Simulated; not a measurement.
# Cu3Pd (Pm-3m): a series of runs

One crystal, Cu3Pd, is run at these levels: PBEsol; tasks: single point, equation of state.

Everything below comes from runs of the program. Logs are shortened: lines on timing, memory, paths and dates and some standing lists are left out, and cuts for length are marked.

## (1) The structure

Symmetry: Pm-3m, No. 221, cubic system. The conventional cell has a = 3.690 Å, b = 3.690 Å, c = 3.690 Å, α = 90.00°, β = 90.00°, γ = 90.00°. Around Pd (site symmetry m-3m) lie 12 Cu at 2.61 Å. Cu (site symmetry 4/mmm) has 4 Pd at 2.61 Å and 8 Cu at 2.61 Å as nearest neighbours.

## (2) Single point, PBEsol, 11.81 Å³/atom (volume scaled by 0.94)

input.yaml

```yaml
crystal:
  lattice:
    - [3.6146727412, 0.0, 0.0]
    - [0.0, 3.6146727412, 0.0]
    - [0.0, 0.0, 3.6146727412]
  atoms:
    - { symbol: Pd, position: [0.0, 0.0, 0.0] }
    - { symbol: Cu, position: [0.5, 0.5, 0.0] }
    - { symbol: Cu, position: [0.5, 0.0, 0.5] }
    - { symbol: Cu, position: [0.0, 0.5, 0.5] }
kpoints:
  mp_grid: { grid: [7, 7, 7] }
scf:
  occupations: { method: fermi_dirac, width: 0.05 }
hamiltonian:
  xc: pbesol
  pseudopotentials: { kind: all_electron, lapw: { basis_error: 0.002 } }
output:
  forces: true
  stress: true
  eigenvalues: true
```

Potentials or basis: all-electron LAPW, scalar-relativistic.

Command:

```bash
$ dft run input.yaml --threads 2 --pin off --max-ram 6144MiB --backend cpu --events-out ev --progress --plain --runs-dir out
```

The program printed:

```text
Warning: RAYON_NUM_THREADS=2 ignored (pool sized by the plan → 2); use --threads N
LAPW: plane waves up to 8.612 Å⁻¹, error target 2.0e-3 eV per atom; small_component_spin mean_spin; Cu in spheres of 1.259 Å, 19 of its electrons in bands, Dirac shells []; Pd in spheres of 1.297 Å, 28 of its electrons in bands, Dirac shells [] (how accurate: hamiltonian.pseudopotentials.lapw.basis_error, Limitations)
Engine: dft, x86_64-unknown-linux-gnu
Pseudopotentials: kind: all_electron
Pseudopotential: Pd, LAPW, valence charge 28, lapw/all_electron/scalar/gaussian/Pd, Koelling and Harmon's equation, gaussian nucleus
Pseudopotential: Cu, LAPW, valence charge 19, lapw/all_electron/scalar/gaussian/Cu, Koelling and Harmon's equation, gaussian nucleus
Functional definition: PBEsol
  exchange = pbesol_x
  correlation = pbesol_c
Crystal: 4 atoms, lattice volume = 47.229 Å³
Basis set: ecut = 282.54475028007295 eV, 485 PW (Γ), exchange–correlation at level 2
Bands: 51, of which v1, the nominal top of the filled ones, is band 43 counted from 1 (42 counted from 0)
Symmetry: 48 space group operations
Space group: Pm-3m (ITA 221), of the structure as read, at distance tolerance 3.6e-5 Å
k-points: 20 of 343
Non-local potential: Pd, projectors of the file, none
Non-local potential: Cu, projectors of the file, none
Initial density: superposition of atomic densities (chi_scale 0.1, normalization cell, long waves kept (reshape's long-wave potential 0.00 eV rms))
Initial wavefunctions: plane waves of lowest kinetic energy (no species holds an atomic orbital)
Functional: x = pbesol(κ = 0.804, μ = 0.12345679012345678), c = pbesol(β = 0.046)
iter 1 solved again at ethr=3.25e-3 eV; its pass at ethr=1.00e-1 eV (dr2=2.77e0 eV) is discarded
SCF iter   1: F=—  HF=-272238.606924 eV  |F-HF|=—  |Δ(HF+E_count)|=         —  Δρ=7.05e-2  dr2=2.77e0  ethr=3.25e-3  ⟨swp⟩=2.0  Hψ=6942  notcnv=0
preconditioner: auto → Kerker (q_TF=auto, 3.009 Å⁻¹)  [metal: Δε(μ)=0.037 eV  Ē_g=10.344 eV  σ=0.050 eV  W_gap=0.18  n_scr=18 (ndim 8)  ℏωp=35.4 eV  f_vac=0.000  D(μ)=4.24/eV (n_scr^D=56)]
iter 2 solved again at ethr=9.67e-5 eV; its pass at ethr=3.25e-3 eV (dr2=8.22e-2 eV) is discarded
SCF iter   2: F=—  HF=-272237.842540 eV  |F-HF|=—  |Δ(HF+E_count)|=   7.64e-1  Δρ=1.74e-2  dr2=8.23e-2  ethr=9.67e-5  ⟨swp⟩=2.0  Hψ=5194  notcnv=0
SCF iter   3: F=—  HF=-272234.657422 eV  |F-HF|=—  |Δ(HF+E_count)|=    3.19e0  Δρ=1.38e-2  dr2=5.82e-2  ethr=9.67e-5  ⟨swp⟩=3.0  Hψ=3527  notcnv=0
SCF iter   4: F=—  HF=-272234.578935 eV  |F-HF|=—  |Δ(HF+E_count)|=   7.85e-2  Δρ=1.35e-2  dr2=1.26e-1  ethr=6.85e-5  ⟨swp⟩=2.0  Hψ=3056  notcnv=0
SCF iter   5: F=—  HF=-272234.545006 eV  |F-HF|=—  |Δ(HF+E_count)|=   3.39e-2  Δρ=7.99e-3  dr2=4.40e-2  ethr=6.85e-5  ⟨swp⟩=2.0  Hψ=2824  notcnv=0
SCF iter   6: F=—  HF=-272234.538747 eV  |F-HF|=—  |Δ(HF+E_count)|=   6.26e-3  Δρ=3.07e-3  dr2=8.79e-3  ethr=5.18e-5  ⟨swp⟩=2.0  Hψ=2828  notcnv=0
SCF iter   7: F=—  HF=-272234.537488 eV  |F-HF|=—  |Δ(HF+E_count)|=   1.26e-3  Δρ=5.79e-4  dr2=1.16e-4  ethr=1.03e-5  ⟨swp⟩=2.0  Hψ=2924  notcnv=0
SCF iter   8: F=—  HF=-272234.537452 eV  |F-HF|=—  |Δ(HF+E_count)|=   3.53e-5  Δρ=1.67e-4  dr2=2.79e-5  ethr=1.36e-7  ⟨swp⟩=2.0  Hψ=2924  notcnv=0
SCF iter   9: F=—  HF=-272234.537449 eV  |F-HF|=—  |Δ(HF+E_count)|=   3.26e-6  Δρ=8.29e-5  dr2=8.24e-6  ethr=3.29e-8  ⟨swp⟩=2.0  Hψ=2924  notcnv=0
SCF iter  10: F=-272234.537446 eV  HF=-272234.537446 eV  |F-HF|=5.06e-8  |Δ(HF+E_count)|=   2.61e-6  Δρ=1.04e-5  dr2=5.76e-8  ethr=9.69e-9  ⟨swp⟩=2.0  Hψ=2924  notcnv=0
SCF 1 converged in 10 iterations: F = -272234.537446 eV  dr2 = 5.76e-8
SCF converged after 10 iterations
Free energy (F): -272234.537446 eV
Harris-Foulkes:  -272234.537446 eV  (|F-HF|=5.06e-8)
Internal energy: -272234.526380 eV  (E = F + TS)
E sigma→0 (E₀):  -272234.531913 eV
Entropy (-TS):   -0.011067 eV (-2.767 meV/atom)
Fermi energy:    19.200068 eV
--- Per-component energies (eV) ---
  E_band       = -4131.315183
  E_kinetic    = 280521.015718
  E_xc         = -9268.329930
  E_electrostatic = -543487.212168  (all electrons and nuclei)
  E_smearing   = -0.011067  (= −TS)
  E_closure    = 0.000000  (closes the sum)
  E_atoms      = -272216.727373  (free atoms, spherical and without spin; not in F)
  Σ components = -272234.537446   (vs F -272234.537446, Δ=0.00e0)
  Basis errors (estimates in eV, not in F): energy 4.3e-4 per atom: plane waves 4.0e-4 (2.1e-4 summed), levels above the bands 9.1e-118, relativity 1.5e-8, radial functions 2.6e-5, core shells 3.4e-7; eigenvalues (radial functions only) 2.2e-6; not estimated: angular momenta, meshes, grids; target (lapw.basis_error) 2.0e-3; muffin-tin radii Cu 1.259 Å, Pd 1.297 Å
--- Forces (eV/Å), atoms counted from 1 ---
  atom   1  Pd     0.00000000     0.00000000     0.00000000
  atom   2  Cu     0.00000000    -0.00000000    -0.00000000
  atom   3  Cu    -0.00000000     0.00000000     0.00000000
  atom   4  Cu     0.00000000    -0.00000000     0.00000000
  max |Σ_I F_I| component: 1.51e-30 eV/Å
--- Stress (GPa, compression-positive) ---
        6.498486      -0.000000       0.000000
       -0.000000       6.498486       0.000000
        0.000000       0.000000       6.498486
  P = ⅓ Tr σ = 6.4985 GPa (64.985 kbar)
--- Band table (eV; the first three rows and the last of 20) ---
  k-point 0: bands = ["-305.4000", "-305.4000", "-305.4000", "-305.3898", "-305.3898", "-92.8065", "-92.7922", "-92.7922", "-65.0612", "-50.3783", "-50.3783", "-50.3783", "-50.3114", "-50.3114", "-50.3114", "-50.2976", "-50.2976", "-50.2976", "-30.8300", "-30.8300", "-30.8300", "10.0273", "13.5970", "13.5970", "14.4104", "14.4104", "14.4104", "14.5399", "16.3169", "16.3169", "16.3169", "17.3069", "17.3069", "17.8353", "17.9711", "17.9711", "17.9711", "18.3537", "18.3537", "18.8189", "18.8189", "18.8189", "21.1718", "21.1718", "21.1718", "27.8668", "28.0329", "28.0329", "31.5670", "31.5670", "31.5670"]
  k-point 1: bands = ["-305.4000", "-305.4000", "-305.4000", "-305.3898", "-305.3898", "-92.8058", "-92.7928", "-92.7922", "-65.0612", "-50.3765", "-50.3765", "-50.3750", "-50.3120", "-50.3120", "-50.3115", "-50.3010", "-50.2989", "-50.2989", "-30.8321", "-30.8301", "-30.8301", "10.2866", "13.7030", "13.7224", "14.4883", "14.5032", "14.5032", "14.6186", "16.2259", "16.3872", "16.3872", "17.2296", "17.3332", "17.6610", "17.6610", "17.7606", "17.9713", "18.2022", "18.2720", "18.3985", "18.3985", "18.8134", "20.0611", "21.9777", "21.9777", "27.9442", "27.9704", "29.5388", "31.1058", "31.2546", "31.2546"]
  k-point 2: bands = ["-305.4000", "-305.4000", "-305.4000", "-305.3898", "-305.3898", "-92.8041", "-92.7945", "-92.7922", "-65.0611", "-50.3721", "-50.3721", "-50.3663", "-50.3138", "-50.3138", "-50.3118", "-50.3100", "-50.3013", "-50.3013", "-30.8367", "-30.8302", "-30.8302", "11.0355", "13.8162", "14.0421", "14.7031", "14.7791", "14.7791", "14.8582", "15.9813", "16.5926", "16.5926", "16.8735", "16.8735", "17.0245", "17.3880", "17.5386", "17.6772", "17.8724", "17.8724", "17.9716", "18.1045", "18.3921", "18.8018", "23.5798", "23.5798", "27.8039", "28.0052", "29.6443", "29.6443", "30.3462", "31.3901"]
  k-point 19: bands = ["-305.4000", "-305.4000", "-305.4000", "-305.3898", "-305.3898", "-92.7974", "-92.7967", "-92.7967", "-65.0604", "-50.4135", "-50.3472", "-50.3470", "-50.3470", "-50.3250", "-50.3250", "-50.2873", "-50.2873", "-50.2870", "-30.8375", "-30.8372", "-30.8372", "13.4751", "13.5920", "13.5920", "14.6265", "16.0435", "16.0435", "16.1912", "16.3212", "16.3212", "16.3505", "16.3505", "16.4221", "17.2335", "17.3833", "17.3833", "17.8396", "18.0076", "18.0959", "18.0959", "18.3016", "18.3016", "19.3359", "19.5874", "19.5874", "24.6240", "24.6240", "24.9285", "25.9474", "38.1978", "38.1978"]
```

It took 11 s on 2 threads of Intel Xeon Platinum 8488C (Sapphire Rapids), shared host; peak memory 0.44 GiB.

Results:

```
Free energy            : -272234.5374 eV
Pressure               : 6.5 GPa
Band gap on the k mesh : none (metal or under the smearing width)
```

## (3) Single point, PBEsol, 12.06 Å³/atom (volume scaled by 0.96)

input.yaml: that of step 2 with these lines changed.

```diff
@@ -2,5 +2,5 @@
   lattice:
-    - [3.6146727412, 0.0, 0.0]
-    - [0.0, 3.6146727412, 0.0]
-    - [0.0, 0.0, 3.6146727412]
+    - [3.6401290217, 0.0, 0.0]
+    - [0.0, 3.6401290217, 0.0]
+    - [0.0, 0.0, 3.6401290217]
   atoms:
```

Potentials or basis: all-electron LAPW, scalar-relativistic.

Command:

```bash
$ dft run input.yaml --threads 2 --pin off --max-ram 6144MiB --backend cpu --events-out ev --progress --plain --runs-dir out
```

Run time: 10 s. Hardware: 2 threads of Intel Xeon Platinum 8488C (Sapphire Rapids), shared host; peak memory 0.44 GiB.

It converged, with:

| Property | Result |
| --- | --- |
| Free energy | -272234.5648 eV |
| Pressure | 2.3 GPa |
| Band gap on the k mesh | none (metal or under the smearing width) |

## (4) Single point, PBEsol, 12.31 Å³/atom (volume scaled by 0.98)

input.yaml: that of step 3 with these lines changed.

```diff
@@ -2,5 +2,5 @@
   lattice:
-    - [3.6401290217, 0.0, 0.0]
-    - [0.0, 3.6401290217, 0.0]
-    - [0.0, 0.0, 3.6401290217]
+    - [3.6652341531, 0.0, 0.0]
+    - [0.0, 3.6652341531, 0.0]
+    - [0.0, 0.0, 3.6652341531]
   atoms:
```

Command:

```bash
$ dft run input.yaml --threads 2 --pin off --max-ram 6144MiB --backend cpu --events-out ev --progress --plain --runs-dir out
```

It took 11 s on 2 threads of Intel Xeon Platinum 8488C (Sapphire Rapids), shared host; peak memory 0.44 GiB.

Results (log left out):

```
Free energy            : -272234.5674 eV
Pressure               : -1.4 GPa
Band gap on the k mesh : none (metal or under the smearing width)
```

## (5) Single point, PBEsol, 12.56 Å³/atom

input.yaml: that of step 4 with these lines changed.

```diff
@@ -2,5 +2,5 @@
   lattice:
-    - [3.6652341531, 0.0, 0.0]
-    - [0.0, 3.6652341531, 0.0]
-    - [0.0, 0.0, 3.6652341531]
+    - [3.69, 0.0, 0.0]
+    - [0.0, 3.69, 0.0]
+    - [0.0, 0.0, 3.69]
   atoms:
```

Command:

```bash
$ dft run input.yaml --threads 2 --pin off --max-ram 6144MiB --backend cpu --events-out ev --progress --plain --runs-dir out
```

Run time: 11 s. Hardware: 2 threads of Intel Xeon Platinum 8488C (Sapphire Rapids), shared host; peak memory 0.43 GiB.

It converged, with:

| Item | Value |
| --- | --- |
| Free energy | -272234.5482 eV |
| Pressure | -4.6 GPa |
| Band gap on the k mesh | none (metal or under the smearing width) |

## (6) Single point, PBEsol, 12.81 Å³/atom (volume scaled by 1.02)

input.yaml: that of step 5 with these lines changed.

```diff
@@ -2,5 +2,5 @@
   lattice:
-    - [3.69, 0.0, 0.0]
-    - [0.0, 3.69, 0.0]
-    - [0.0, 0.0, 3.69]
+    - [3.7144377983, 0.0, 0.0]
+    - [0.0, 3.7144377983, 0.0]
+    - [0.0, 0.0, 3.7144377983]
   atoms:
```

Potentials or basis: all-electron LAPW, scalar-relativistic.

Command:

```bash
$ dft run input.yaml --threads 2 --pin off --max-ram 6144MiB --backend cpu --events-out ev --progress --plain --runs-dir out
```

Wall time 12 s (2 threads of Intel Xeon Platinum 8488C (Sapphire Rapids), shared host); peak memory 0.44 GiB.

It converged, with:

```yaml
Free_energy: -272234.5098 eV
Pressure: -7.5 GPa
Band_gap_on_the_k_mesh: none (metal or under the smearing width)
```

## (7) Single point, PBEsol, 13.06 Å³/atom (volume scaled by 1.04)

input.yaml: that of step 6 with these lines changed.

```diff
@@ -2,5 +2,5 @@
   lattice:
-    - [3.7144377983, 0.0, 0.0]
-    - [0.0, 3.7144377983, 0.0]
-    - [0.0, 0.0, 3.7144377983]
+    - [3.7385582001, 0.0, 0.0]
+    - [0.0, 3.7385582001, 0.0]
+    - [0.0, 0.0, 3.7385582001]
   atoms:
```

Command:

```bash
$ dft run input.yaml --threads 2 --pin off --max-ram 6144MiB --backend cpu --events-out ev --progress --plain --runs-dir out
```

It took 10 s on 2 threads of Intel Xeon Platinum 8488C (Sapphire Rapids), shared host; peak memory 0.44 GiB.

Results (log left out):

| Quantity | Value |
| --- | --- |
| Free energy | -272234.4545 eV |
| Pressure | -10.0 GPa |
| Band gap on the k mesh | none (metal or under the smearing width) |

## (8) Single point, PBEsol, 13.31 Å³/atom (volume scaled by 1.06)

input.yaml: that of step 7 with these lines changed.

```diff
@@ -2,5 +2,5 @@
   lattice:
-    - [3.7385582001, 0.0, 0.0]
-    - [0.0, 3.7385582001, 0.0]
-    - [0.0, 0.0, 3.7385582001]
+    - [3.7623713147, 0.0, 0.0]
+    - [0.0, 3.7623713147, 0.0]
+    - [0.0, 0.0, 3.7623713147]
   atoms:
```

Command:

```bash
$ dft run input.yaml --threads 2 --pin off --max-ram 6144MiB --backend cpu --events-out ev --progress --plain --runs-dir out
```

Run time: 10 s. Hardware: 2 threads of Intel Xeon Platinum 8488C (Sapphire Rapids), shared host; peak memory 0.44 GiB.

The run converged. Its results:

- Free energy: -272234.3844 eV
- Pressure: -12.3 GPa
- Band gap on the k mesh: none (metal or under the smearing width)

## (9) Equation of state, PBEsol

Potentials or basis: all-electron LAPW, scalar-relativistic.

This step only gathers the single runs of the series.

Results:

```
Equilibrium volume                      : 12.21 Å³/atom
Bulk modulus                            : 177 GPa
Pressure derivative of the bulk modulus : 5.1
```

Energy against volume, from the lowest point:
```tsv
volume (Å³/atom)	energy (meV/atom)
11.807	7.49
12.058	0.66
12.310	0.00
12.561	4.79
12.812	14.39
13.063	28.21
13.315	45.76
```
